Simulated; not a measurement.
# ScCu as a strained film

All numbers below come from an electronic-structure code, DFT r2SCAN, scalar-relativistic, plane waves, PAW. Run with 500 eV cutoff, 16×16×16 k-mesh, Gaussian smearing of 0.10 eV, no spin polarisation.

The relaxed crystal:

```xyz
2
Lattice="3.2370 0.0000 0.0000 0.0000 3.2370 0.0000 0.0000 0.0000 3.2370" Properties=species:S:1:pos:R:3 pbc="T T T"
Sc    1.6185    1.6185    1.6185
Cu    0.0000    0.0000    0.0000
```

The a-b plane is strained alike in both directions, as on a substrate, while c and the atoms relax within the symmetry that the strain leaves. Stress is positive in compression; energies are free energies at the smearing used, per atom. In a metal the modulus and the response of c depend on the k mesh and the smearing, and in simple metals such as Al they can be off by tens of per cent.

| strain (%) | c (Å) | σ in plane (GPa) | ΔE (meV/atom) |
| --- | --- | --- | --- |
| -3.0 | 3.3437 | 4.26 | 14.01 |
| -2.0 | 3.3024 | 2.98 | 6.30 |
| -1.0 | 3.2674 | 1.49 | 1.55 |
| +0.0 | 3.2370 | -0.06 | 0.00 |
| +1.0 | 3.2059 | -1.52 | 1.64 |
| +2.0 | 3.1772 | -2.96 | 6.39 |
| +3.0 | 3.1481 | -4.28 | 14.08 |

Get the biaxial modulus twice, from the stresses and from the energies of the innermost pair.

From stress: M = −Δσ/Δε = (1.49 − (-1.52)) / 0.020 = 151 GPa. Two in-plane directions each store σε/2, so the energy density is Mε²: M = (mean ΔE)/(V ε²) = 1.59 meV / (16.959 Å³ × 0.010²) × 0.16022 GPa Å³/meV = 151 GPa. The two agree.

How well does Mε², with M from the stresses, predict the outermost points?

14.4 meV predicted against 14.0 computed at -3.0 %; 14.4 meV predicted against 14.1 computed at +3.0 %. The departures hold terms beyond second order and the noise of the energies.

How does c respond, and up to what thickness can a film with 1 % or 2 % misfit stay coherent on a thick substrate?

c answers with ε_c = −0.95 ε. In an isotropic solid that ratio is 2ν/(1 − ν), so ν = r/(2 + r) = 0.32. A film of thickness h stores Mε²h per area, 15.1 mJ/m² per nm at 1 %. The Matthews–Blakeslee balance for pure edge misfit dislocations, h = b/(8πf(1 + ν)) × (ln(h/b) + 1), with b taken as the in-plane vector a = 3.24 Å, solved by iteration, gives 3.2 nm at f = 1 % and 1.1 nm at 2 %. This is an isotropic estimate in which the moduli cancel; the real Burgers vector, glide system, anisotropy and slow kinetics can shift it by a factor of a few, mostly upward.

Wall times with 2 atoms in the input, where recorded: r2SCAN single point, 10 s; r2SCAN cell relaxation (6 runs), 1.8 to 2.3 min each. They ran on one thread of Arm Neoverse V2. Launch command: `dft run input.yaml --threads 1 --pin off --max-ram 2560MiB --backend cpu --events-out ev --progress --plain --runs-dir out`. The times give a sense of scale, and aren't a controlled comparison. The hosts were shared, so the times are rough. The program was a development build.
